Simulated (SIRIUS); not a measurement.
# SbAs (R3m) in SIRIUS: notebook, part 2 of 4

SIRIUS 7.12.0. The steps go on from the part before.

## 3. Equation of state, RPBE, 25.53 Å³/atom (volume scaled by 0.96)

sirius.json

```json
{
  "control": {
    "processing_unit": "cpu",
    "std_evp_solver_name": "lapack",
    "gen_evp_solver_name": "lapack",
    "verbosity": 2,
    "print_forces": false,
    "ortho_rf": true,
    "use_second_variation": true,
    "rmt_max": 3.0,
    "num_bands_to_print": 24,
    "save_wf": true
  },
  "parameters": {
    "electronic_structure_method": "full_potential_lapwlo",
    "xc_functionals": ["XC_GGA_X_RPBE", "XC_GGA_C_PBE"],
    "core_relativity": "dirac",
    "valence_relativity": "iora",
    "num_fv_states": 30,
    "smearing": "fermi_dirac",
    "smearing_width": 0.0018374661,
    "pw_cutoff": 20,
    "gk_cutoff": 3.5,
    "lmax_apw": 10,
    "lmax_rho": 8,
    "lmax_pot": 8,
    "num_mag_dims": 0,
    "auto_rmt": 0,
    "ngridk": [8, 8, 8],
    "shiftk": [0, 0, 0],
    "num_dft_iter": 80,
    "energy_tol": 1e-07,
    "density_tol": 1e-05,
    "use_symmetry": true
  },
  "settings": {"tol_ne": 1e-10},
  "iterative_solver": {"type": "exact"},
  "mixer": {"type": "anderson", "beta": 0.5, "max_history": 8},
  "unit_cell": {
    "lattice_vectors": [
      [3.7893575216, 2.1877865852, 6.9284236351],
      [-3.7893575216, 2.1877865852, 6.9284236351],
      [0.0, -4.3755731704, 6.9284236351]
    ],
    "atom_types": ["As", "Sb"],
    "atom_files": {"As": "As.json", "Sb": "Sb.json"},
    "atoms": {"As": [[0.22910041, 0.22910041, 0.22910041]], "Sb": [[0.77090159, 0.77090159, 0.77090159]]}
  }
}
```

As.json

```json
{
  "name": "arsenic",
  "symbol": "As",
  "number": 33,
  "mass": 74.9216,
  "rmin": 1e-06,
  "rmt": 2.4,
  "nrmt": 800,
  "rinf": 15.07,
  "core": "1s2s2p",
  "valence": [
    {"basis": [{"enu": 0.01, "dme": 0, "n": 0, "auto": 0}, {"enu": 0.01, "dme": 1, "n": 0, "auto": 0}]},
    {"l": 0, "n": 1, "basis": [{"enu": -0.0114, "dme": 0, "n": 0, "auto": 0}]},
    {"l": 1, "n": 2, "basis": [{"enu": 0.11, "dme": 0, "n": 0, "auto": 0}]},
    {"l": 2, "n": 3, "basis": [{"enu": 0.11, "dme": 0, "n": 0, "auto": 0}]},
    {"l": 3, "n": 4, "basis": [{"enu": 0.11, "dme": 0, "n": 0, "auto": 0}]}
  ],
  "lo": [
    {
      "l": 0,
      "basis": [{"enu": -0.0114, "dme": 0, "n": 0, "auto": 0}, {"enu": -0.0114, "dme": 1, "n": 0, "auto": 0}]
    },
    {
      "l": 0,
      "basis": [{"enu": -0.0114, "dme": 1, "n": 0, "auto": 0}, {"enu": -0.0114, "dme": 2, "n": 0, "auto": 0}]
    },
    {
      "l": 0,
      "basis": [{"enu": -6.6408, "dme": 0, "n": 3, "auto": 1}, {"enu": -6.6408, "dme": 1, "n": 3, "auto": 1}]
    },
    {
      "l": 0,
      "basis": [{"enu": -0.0114, "dme": 0, "n": 0, "auto": 0}, {"enu": 2.0719, "dme": 0, "n": 0, "auto": 0}]
    },
    {"l": 1, "basis": [{"enu": 0.11, "dme": 0, "n": 0, "auto": 0}, {"enu": 0.11, "dme": 1, "n": 0, "auto": 0}]},
    {
      "l": 1,
      "basis": [{"enu": -4.5909, "dme": 0, "n": 3, "auto": 1}, {"enu": -4.5909, "dme": 1, "n": 3, "auto": 1}]
    },
    {
      "l": 1,
      "basis": [{"enu": -4.5909, "dme": 1, "n": 3, "auto": 1}, {"enu": 0.11, "dme": 0, "n": 0, "auto": 0}]
    },
    {"l": 1, "basis": [{"enu": 0.11, "dme": 0, "n": 0, "auto": 0}, {"enu": 3.3044, "dme": 0, "n": 0, "auto": 0}]},
    {"l": 2, "basis": [{"enu": 0.11, "dme": 0, "n": 0, "auto": 0}, {"enu": 0.11, "dme": 1, "n": 0, "auto": 0}]},
    {
      "l": 2,
      "basis": [{"enu": -1.1985, "dme": 0, "n": 3, "auto": 1}, {"enu": -1.1985, "dme": 1, "n": 3, "auto": 1}]
    },
    {
      "l": 2,
      "basis": [{"enu": -1.1985, "dme": 1, "n": 3, "auto": 1}, {"enu": 0.11, "dme": 0, "n": 0, "auto": 0}]
    },
    {"l": 2, "basis": [{"enu": 0.11, "dme": 0, "n": 0, "auto": 0}, {"enu": 3.7211, "dme": 0, "n": 0, "auto": 0}]},
    {"l": 3, "basis": [{"enu": 0.11, "dme": 0, "n": 0, "auto": 0}, {"enu": 0.11, "dme": 1, "n": 0, "auto": 0}]},
    {"l": 3, "basis": [{"enu": 0.11, "dme": 0, "n": 0, "auto": 0}, {"enu": 3.1308, "dme": 0, "n": 0, "auto": 0}]}
  ],
  "free_atom": [... radial grid and density of the free atom, the start of the SCF ...]
}
```

Sb.json

```json
{
  "name": "antimony",
  "symbol": "Sb",
  "number": 51,
  "mass": 121.76,
  "rmin": 1e-06,
  "rmt": 2.54,
  "nrmt": 800,
  "rinf": 15.52,
  "core": "1s2s2p3s3p3d",
  "valence": [
    {"basis": [{"enu": 0.01, "dme": 0, "n": 0, "auto": 0}, {"enu": 0.01, "dme": 1, "n": 0, "auto": 0}]},
    {"l": 0, "n": 1, "basis": [{"enu": 0.0119, "dme": 0, "n": 0, "auto": 0}]},
    {"l": 1, "n": 2, "basis": [{"enu": 0.11, "dme": 0, "n": 0, "auto": 0}]},
    {"l": 2, "n": 3, "basis": [{"enu": 0.11, "dme": 0, "n": 0, "auto": 0}]},
    {"l": 3, "n": 4, "basis": [{"enu": 0.11, "dme": 0, "n": 0, "auto": 0}]}
  ],
  "lo": [
    {
      "l": 0,
      "basis": [{"enu": 0.0119, "dme": 0, "n": 0, "auto": 0}, {"enu": 0.0119, "dme": 1, "n": 0, "auto": 0}]
    },
    {
      "l": 0,
      "basis": [{"enu": -5.147, "dme": 0, "n": 4, "auto": 1}, {"enu": -5.147, "dme": 1, "n": 4, "auto": 1}]
    },
    {
      "l": 0,
      "basis": [{"enu": -5.147, "dme": 1, "n": 4, "auto": 1}, {"enu": 0.0119, "dme": 0, "n": 0, "auto": 0}]
    },
    {
      "l": 0,
      "basis": [{"enu": 0.0119, "dme": 0, "n": 0, "auto": 0}, {"enu": 2.492, "dme": 0, "n": 0, "auto": 0}]
    },
    {"l": 1, "basis": [{"enu": 0.11, "dme": 0, "n": 0, "auto": 0}, {"enu": 0.11, "dme": 1, "n": 0, "auto": 0}]},
    {
      "l": 1,
      "basis": [{"enu": -3.435, "dme": 0, "n": 4, "auto": 1}, {"enu": -3.435, "dme": 1, "n": 4, "auto": 1}]
    },
    {"l": 1, "basis": [{"enu": -3.435, "dme": 1, "n": 4, "auto": 1}, {"enu": 0.11, "dme": 0, "n": 0, "auto": 0}]},
    {"l": 1, "basis": [{"enu": 0.11, "dme": 0, "n": 0, "auto": 0}, {"enu": 2.962, "dme": 0, "n": 0, "auto": 0}]},
    {"l": 2, "basis": [{"enu": 0.11, "dme": 0, "n": 0, "auto": 0}, {"enu": 0.11, "dme": 1, "n": 0, "auto": 0}]},
    {
      "l": 2,
      "basis": [{"enu": -0.9418, "dme": 0, "n": 4, "auto": 1}, {"enu": -0.9418, "dme": 1, "n": 4, "auto": 1}]
    },
    {
      "l": 2,
      "basis": [{"enu": -0.9418, "dme": 1, "n": 4, "auto": 1}, {"enu": 0.11, "dme": 0, "n": 0, "auto": 0}]
    },
    {"l": 2, "basis": [{"enu": 0.11, "dme": 0, "n": 0, "auto": 0}, {"enu": 3.334, "dme": 0, "n": 0, "auto": 0}]},
    {"l": 3, "basis": [{"enu": 0.11, "dme": 0, "n": 0, "auto": 0}, {"enu": 0.11, "dme": 1, "n": 0, "auto": 0}]},
    {"l": 3, "basis": [{"enu": 0.11, "dme": 0, "n": 0, "auto": 0}, {"enu": 2.807, "dme": 0, "n": 0, "auto": 0}]}
  ],
  "free_atom": [... radial grid and density of the free atom, the start of the SCF ...]
}
```

sirius_start.json

```json
{
  "control": {
    "processing_unit": "cpu",
    "std_evp_solver_name": "lapack",
    "gen_evp_solver_name": "lapack",
    "verbosity": 1,
    "print_forces": false,
    "ortho_rf": true,
    "use_second_variation": true,
    "rmt_max": 3.0,
    "num_bands_to_print": 24,
    "save_wf": false
  },
  "parameters": {
    "electronic_structure_method": "full_potential_lapwlo",
    "xc_functionals": ["XC_LDA_X", "XC_LDA_C_PW"],
    "core_relativity": "dirac",
    "valence_relativity": "iora",
    "num_fv_states": 30,
    "smearing": "fermi_dirac",
    "smearing_width": 0.0055123983,
    "pw_cutoff": 20,
    "gk_cutoff": 2.8,
    "lmax_apw": 10,
    "lmax_rho": 8,
    "lmax_pot": 8,
    "num_mag_dims": 0,
    "auto_rmt": 0,
    "ngridk": [3, 3, 3],
    "shiftk": [0, 0, 0],
    "num_dft_iter": 30,
    "energy_tol": 0.01,
    "density_tol": 0.05,
    "use_symmetry": true
  },
  "settings": {"tol_ne": 1e-10},
  "iterative_solver": {"type": "exact"},
  "mixer": {"type": "anderson", "beta": 0.5, "max_history": 8},
  "unit_cell": {
    "lattice_vectors": [
      [3.7893575216, 2.1877865852, 6.9284236351],
      [-3.7893575216, 2.1877865852, 6.9284236351],
      [0.0, -4.3755731704, 6.9284236351]
    ],
    "atom_types": ["As", "Sb"],
    "atom_files": {"As": "As.json", "Sb": "Sb.json"},
    "atoms": {"As": [[0.22910041, 0.22910041, 0.22910041]], "Sb": [[0.77090159, 0.77090159, 0.77090159]]}
  }
}
```

Potentials or basis: all-electron FP-LAPW, apw+lo standard.

The run is started by

```console
> OMP_NUM_THREADS=1 sirius.scf --input=sirius_start.json --output=start.json
> OMP_NUM_THREADS=1 sirius.scf --input=sirius.json --output=output.json --task=1
```

Run time: 76 s. Hardware: 1 thread of Arm Neoverse V2, shared host; peak memory 0.61 GiB.

It converged, with:

```yaml
Free_energy: -237968.9697 eV
Band_gap_on_the_k_mesh: none (metal or under the smearing width)
All_electrons_inside_the_program's_atomic_spheres: Sb 48.81; As 31.44 (radii As 2.4, Sb 2.54 bohr)
```

## 4. Equation of state, RPBE, 26.07 Å³/atom (volume scaled by 0.98)

Changes to sirius.json since step 3:

```diff
@@ -40,5 +40,5 @@
     "lattice_vectors": [
-      [3.7893575216, 2.1877865852, 6.9284236351],
-      [-3.7893575216, 2.1877865852, 6.9284236351],
-      [0.0, -4.3755731704, 6.9284236351]
+      [3.8154918477, 2.2028752453, 6.9762073771],
+      [-3.8154918477, 2.2028752453, 6.9762073771],
+      [0.0, -4.4057504907, 6.9762073771]
     ],
```

As.json

```json
{
  "name": "arsenic",
  "symbol": "As",
  "number": 33,
  "mass": 74.9216,
  "rmin": 1e-06,
  "rmt": 2.4,
  "nrmt": 800,
  "rinf": 15.07,
  "core": "1s2s2p",
  "valence": [
    {"basis": [{"enu": 0.0, "dme": 0, "n": 0, "auto": 0}, {"enu": 0.0, "dme": 1, "n": 0, "auto": 0}]},
    {"l": 0, "n": 1, "basis": [{"enu": -0.0214, "dme": 0, "n": 0, "auto": 0}]},
    {"l": 1, "n": 2, "basis": [{"enu": 0.1, "dme": 0, "n": 0, "auto": 0}]},
    {"l": 2, "n": 3, "basis": [{"enu": 0.1, "dme": 0, "n": 0, "auto": 0}]},
    {"l": 3, "n": 4, "basis": [{"enu": 0.1, "dme": 0, "n": 0, "auto": 0}]}
  ],
  "lo": [
    {
      "l": 0,
      "basis": [{"enu": -0.0214, "dme": 0, "n": 0, "auto": 0}, {"enu": -0.0214, "dme": 1, "n": 0, "auto": 0}]
    },
    {
      "l": 0,
      "basis": [{"enu": -0.0214, "dme": 1, "n": 0, "auto": 0}, {"enu": -0.0214, "dme": 2, "n": 0, "auto": 0}]
    },
    {
      "l": 0,
      "basis": [{"enu": -6.6508, "dme": 0, "n": 3, "auto": 1}, {"enu": -6.6508, "dme": 1, "n": 3, "auto": 1}]
    },
    {
      "l": 0,
      "basis": [{"enu": -0.0214, "dme": 0, "n": 0, "auto": 0}, {"enu": 2.0619, "dme": 0, "n": 0, "auto": 0}]
    },
    {"l": 1, "basis": [{"enu": 0.1, "dme": 0, "n": 0, "auto": 0}, {"enu": 0.1, "dme": 1, "n": 0, "auto": 0}]},
    {
      "l": 1,
      "basis": [{"enu": -4.6009, "dme": 0, "n": 3, "auto": 1}, {"enu": -4.6009, "dme": 1, "n": 3, "auto": 1}]
    },
    {"l": 1, "basis": [{"enu": -4.6009, "dme": 1, "n": 3, "auto": 1}, {"enu": 0.1, "dme": 0, "n": 0, "auto": 0}]},
    {"l": 1, "basis": [{"enu": 0.1, "dme": 0, "n": 0, "auto": 0}, {"enu": 3.2944, "dme": 0, "n": 0, "auto": 0}]},
    {"l": 2, "basis": [{"enu": 0.1, "dme": 0, "n": 0, "auto": 0}, {"enu": 0.1, "dme": 1, "n": 0, "auto": 0}]},
    {
      "l": 2,
      "basis": [{"enu": -1.2085, "dme": 0, "n": 3, "auto": 1}, {"enu": -1.2085, "dme": 1, "n": 3, "auto": 1}]
    },
    {"l": 2, "basis": [{"enu": -1.2085, "dme": 1, "n": 3, "auto": 1}, {"enu": 0.1, "dme": 0, "n": 0, "auto": 0}]},
    {"l": 2, "basis": [{"enu": 0.1, "dme": 0, "n": 0, "auto": 0}, {"enu": 3.7111, "dme": 0, "n": 0, "auto": 0}]},
    {"l": 3, "basis": [{"enu": 0.1, "dme": 0, "n": 0, "auto": 0}, {"enu": 0.1, "dme": 1, "n": 0, "auto": 0}]},
    {"l": 3, "basis": [{"enu": 0.1, "dme": 0, "n": 0, "auto": 0}, {"enu": 3.1208, "dme": 0, "n": 0, "auto": 0}]}
  ],
  "free_atom": [... radial grid and density of the free atom, the start of the SCF ...]
}
```

Sb.json

```json
{
  "name": "antimony",
  "symbol": "Sb",
  "number": 51,
  "mass": 121.76,
  "rmin": 1e-06,
  "rmt": 2.54,
  "nrmt": 800,
  "rinf": 15.52,
  "core": "1s2s2p3s3p3d",
  "valence": [
    {"basis": [{"enu": 0.0, "dme": 0, "n": 0, "auto": 0}, {"enu": 0.0, "dme": 1, "n": 0, "auto": 0}]},
    {"l": 0, "n": 1, "basis": [{"enu": 0.0019, "dme": 0, "n": 0, "auto": 0}]},
    {"l": 1, "n": 2, "basis": [{"enu": 0.1, "dme": 0, "n": 0, "auto": 0}]},
    {"l": 2, "n": 3, "basis": [{"enu": 0.1, "dme": 0, "n": 0, "auto": 0}]},
    {"l": 3, "n": 4, "basis": [{"enu": 0.1, "dme": 0, "n": 0, "auto": 0}]}
  ],
  "lo": [
    {
      "l": 0,
      "basis": [{"enu": 0.0019, "dme": 0, "n": 0, "auto": 0}, {"enu": 0.0019, "dme": 1, "n": 0, "auto": 0}]
    },
    {
      "l": 0,
      "basis": [{"enu": -5.157, "dme": 0, "n": 4, "auto": 1}, {"enu": -5.157, "dme": 1, "n": 4, "auto": 1}]
    },
    {
      "l": 0,
      "basis": [{"enu": -5.157, "dme": 1, "n": 4, "auto": 1}, {"enu": 0.0019, "dme": 0, "n": 0, "auto": 0}]
    },
    {
      "l": 0,
      "basis": [{"enu": 0.0019, "dme": 0, "n": 0, "auto": 0}, {"enu": 2.482, "dme": 0, "n": 0, "auto": 0}]
    },
    {"l": 1, "basis": [{"enu": 0.1, "dme": 0, "n": 0, "auto": 0}, {"enu": 0.1, "dme": 1, "n": 0, "auto": 0}]},
    {
      "l": 1,
      "basis": [{"enu": -3.445, "dme": 0, "n": 4, "auto": 1}, {"enu": -3.445, "dme": 1, "n": 4, "auto": 1}]
    },
    {"l": 1, "basis": [{"enu": -3.445, "dme": 1, "n": 4, "auto": 1}, {"enu": 0.1, "dme": 0, "n": 0, "auto": 0}]},
    {"l": 1, "basis": [{"enu": 0.1, "dme": 0, "n": 0, "auto": 0}, {"enu": 2.952, "dme": 0, "n": 0, "auto": 0}]},
    {"l": 2, "basis": [{"enu": 0.1, "dme": 0, "n": 0, "auto": 0}, {"enu": 0.1, "dme": 1, "n": 0, "auto": 0}]},
    {
      "l": 2,
      "basis": [{"enu": -0.9518, "dme": 0, "n": 4, "auto": 1}, {"enu": -0.9518, "dme": 1, "n": 4, "auto": 1}]
    },
    {"l": 2, "basis": [{"enu": -0.9518, "dme": 1, "n": 4, "auto": 1}, {"enu": 0.1, "dme": 0, "n": 0, "auto": 0}]},
    {"l": 2, "basis": [{"enu": 0.1, "dme": 0, "n": 0, "auto": 0}, {"enu": 3.324, "dme": 0, "n": 0, "auto": 0}]},
    {"l": 3, "basis": [{"enu": 0.1, "dme": 0, "n": 0, "auto": 0}, {"enu": 0.1, "dme": 1, "n": 0, "auto": 0}]},
    {"l": 3, "basis": [{"enu": 0.1, "dme": 0, "n": 0, "auto": 0}, {"enu": 2.797, "dme": 0, "n": 0, "auto": 0}]}
  ],
  "free_atom": [... radial grid and density of the free atom, the start of the SCF ...]
}
```

Changes to sirius_start.json since step 3:

```diff
@@ -40,5 +40,5 @@
     "lattice_vectors": [
-      [3.7893575216, 2.1877865852, 6.9284236351],
-      [-3.7893575216, 2.1877865852, 6.9284236351],
-      [0.0, -4.3755731704, 6.9284236351]
+      [3.8154918477, 2.2028752453, 6.9762073771],
+      [-3.8154918477, 2.2028752453, 6.9762073771],
+      [0.0, -4.4057504907, 6.9762073771]
     ],
```

The run is started by

```console
> OMP_NUM_THREADS=1 sirius.scf --input=sirius_start.json --output=start.json
> OMP_NUM_THREADS=1 sirius.scf --input=sirius.json --output=output.json --task=1
```

Run time: 77 s. Hardware: 1 thread of Arm Neoverse V2, shared host; peak memory 0.61 GiB.

Results (log left out):

```yaml
Free_energy: -237969.0009 eV
Band_gap_on_the_k_mesh: none (metal or under the smearing width)
All_electrons_inside_the_program's_atomic_spheres: Sb 48.80; As 31.42 (radii As 2.4, Sb 2.54 bohr)
```

[end of part 2 of 4]
